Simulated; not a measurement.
input.yaml

```yaml
crystal:
  lattice:
    - [-2.04122025, 2.04122025, 4.843594525]
    - [2.04122025, -2.04122025, 4.843594525]
    - [2.04122025, 2.04122025, -4.843594525]
  atoms:
    - { symbol: "Y", position: [0.0, 0.0, 0.0] }
    - { symbol: Si, position: [0.3654221777, 0.3654221777, 0.0] }
    - { symbol: Si, position: [0.6345778223, 0.6345778223, 0.0] }
    - { symbol: Ir, position: [0.75, 0.25, 0.5] }
    - { symbol: Ir, position: [0.25, 0.75, 0.5] }
basis:
  ecutwfc: 420
kpoints:
  mp_grid: { grid: [12, 12, 12] }
hamiltonian:
  xc: pbe
scf:
  occupations: { method: gaussian, width: 0.1 }
output:
  forces: true
  stress: true
  eigenvalues: true
  populations: true
```

It can be run as
```bash
dft run input.yaml --threads 1 --pin off --backend cpu --events-out ev --progress --plain --runs-dir out  # memory cap (--max-ram) not shown
```

Computed with DFT PBE, scalar-relativistic, plane waves, PAW.

Abridged output (iterations and final results):

```
SCF iter   1: F=—  HF=-28995.802421 eV  |F-HF|=—  |Δ(HF+E_count)|=         —  Δρ=4.30e-3  dr2=2.79e-2  ethr=1.77e-3  ⟨swp⟩=5.5  Hψ=20824  notcnv=0
SCF iter   2: F=—  HF=-28995.798891 eV  |F-HF|=—  |Δ(HF+E_count)|=   3.53e-3  Δρ=2.20e-3  dr2=8.41e-3  ethr=5.26e-5  ⟨swp⟩=1.3  Hψ=6609  notcnv=0
SCF iter   3: F=—  HF=-28995.796900 eV  |F-HF|=—  |Δ(HF+E_count)|=   1.99e-3  Δρ=6.58e-4  dr2=1.37e-3  ethr=1.59e-5  ⟨swp⟩=2.5  Hψ=7210  notcnv=0
SCF iter   4: F=—  HF=-28995.796526 eV  |F-HF|=—  |Δ(HF+E_count)|=   3.75e-4  Δρ=2.27e-4  dr2=5.74e-5  ethr=2.58e-6  ⟨swp⟩=2.0  Hψ=7243  notcnv=0
SCF iter   5: F=—  HF=-28995.796513 eV  |F-HF|=—  |Δ(HF+E_count)|=   1.20e-5  Δρ=5.22e-5  dr2=1.93e-6  ethr=1.08e-7  ⟨swp⟩=2.0  Hψ=7367  notcnv=0
SCF iter   6: F=—  HF=-28995.796514 eV  |F-HF|=—  |Δ(HF+E_count)|=   2.87e-7  Δρ=1.47e-5  dr2=2.50e-7  ethr=3.65e-9  ⟨swp⟩=2.0  Hψ=7792  notcnv=0
SCF iter   7: F=-28995.796514 eV  HF=-28995.796514 eV  |F-HF|=7.89e-10  |Δ(HF+E_count)|=   3.03e-8  Δρ=2.25e-6  dr2=3.56e-9  ethr=1.89e-10  ⟨swp⟩=7.5  Hψ=20476  notcnv=0
SCF 1 converged in 7 iterations: F = -28995.796514 eV  dr2 = 3.56e-9
SCF converged after 7 iterations
Free energy (F): -28995.796514 eV
Harris-Foulkes:  -28995.796514 eV  (|F-HF|=7.89e-10)
Internal energy: -28995.788085 eV  (E = F + TS)
E sigma→0 (E₀):  -28995.792299 eV
Entropy (-TS):   -0.008429 eV (-1.686 meV/atom)
Fermi energy:    17.009534 eV
--- Per-component energies (eV) ---
  E_band       = -433.941539
  E_kinetic    = 1649.415370
  E_local      = -4363.335390  (includes V_loc(G=0)·N_el)
  E_nonlocal   = 245.560357
  E_hartree    = 1730.832581
  E_xc         = -827.940872
  E_vxc        = -903.865307  (∫ρ·V_xc dr)
  E_paw        = -22298.737950  (= ΣΔE_a)
  E_vpaw       = -523.384847  (= ΣTr[D̂ρ^β])
  E_aug_tail   = 0.000171  (compensation charges beyond the density's cutoff)
  E_ewald      = -5131.582351
  E_smearing   = -0.008429  (= −TS)
--- Forces (eV/Å), atoms counted from 1 ---
  atom   1  Y      0.00000000     0.00000000     0.00000000
  atom   2  Si     0.00000000     0.00000000     3.24444491
  atom   3  Si     0.00000000     0.00000000    -3.24444491
  atom   4  Ir     0.00000000     0.00000000     0.00000000
  atom   5  Ir     0.00000000     0.00000000     0.00000000
--- Stress (GPa, compression-positive) ---
        9.985071       0.000000       0.000000
        0.000000       9.985071       0.000000
        0.000000       0.000000      15.072439
  P = ⅓ Tr σ = 11.6809 GPa (116.809 kbar)
--- Band table (eV; the first three rows and the last of 163) ---
  k-point 0: bands = ["-75.8873", "-75.8680", "-33.0633", "-33.0633", "-32.8512", "-32.8512", "-32.6182", "-32.5709", "-25.7129", "-5.7944", "-5.7090", "-5.7090", "4.5814", "7.4847", "9.7344", "10.6703", "11.1228", "11.1228", "13.3209", "13.5278", "13.5278", "14.2615", "14.9893", "15.1087", "15.2612", "15.2612", "16.2986", "16.9385", "19.6717", "19.7945", "19.7945", "20.4933"]
  k-point 1: bands = ["-75.8866", "-75.8686", "-33.0652", "-33.0479", "-32.8675", "-32.8498", "-32.6166", "-32.5724", "-25.7123", "-5.7935", "-5.7169", "-5.7144", "4.7326", "7.5617", "9.8379", "10.6668", "11.1138", "11.2224", "12.7606", "13.2146", "14.0916", "14.1443", "14.7957", "14.9183", "15.1113", "15.1908", "16.2576", "17.1470", "18.5494", "20.0474", "20.1700", "20.6671"]
  k-point 2: bands = ["-75.8849", "-75.8704", "-33.0704", "-33.0057", "-32.9120", "-32.8460", "-32.6120", "-32.5765", "-25.7105", "-5.7909", "-5.7373", "-5.7293", "5.1602", "7.7729", "9.9313", "10.7125", "11.2768", "11.5026", "12.2097", "12.2159", "14.0233", "14.3469", "14.4871", "14.6073", "15.0035", "15.0067", "16.1597", "17.3661", "17.7039", "20.2767", "20.6438", "21.0972"]
  k-point 162: bands = ["-75.8873", "-75.8680", "-33.0633", "-33.0633", "-32.8511", "-32.8511", "-32.6190", "-32.5707", "-25.7108", "-5.8265", "-5.7053", "-5.7053", "5.4179", "6.5530", "9.7604", "10.7120", "11.0331", "11.0331", "12.3373", "13.0652", "13.1945", "13.1945", "15.0117", "15.9887", "15.9887", "16.9382", "17.1072", "18.4478", "19.1489", "20.3169", "20.3169", "20.4558"]
--- Löwdin populations: 5 sites ---
  site symbol q [e]
     0      Y     10.7044
     1     Si      4.1781
     2     Si      4.1781
     3     Ir     16.6891
     4     Ir     16.6891
  spilling = 0.010588 (of n_electrons = 53.000000)
```

The calculation finished and met its thresholds.

Spin–orbit coupling is left out, which can shift energies with elements as heavy as these.

Timing: the PBE single point behind this (5 atoms in its input) needed 14 s on one thread (processor not recorded). The program was a development build.
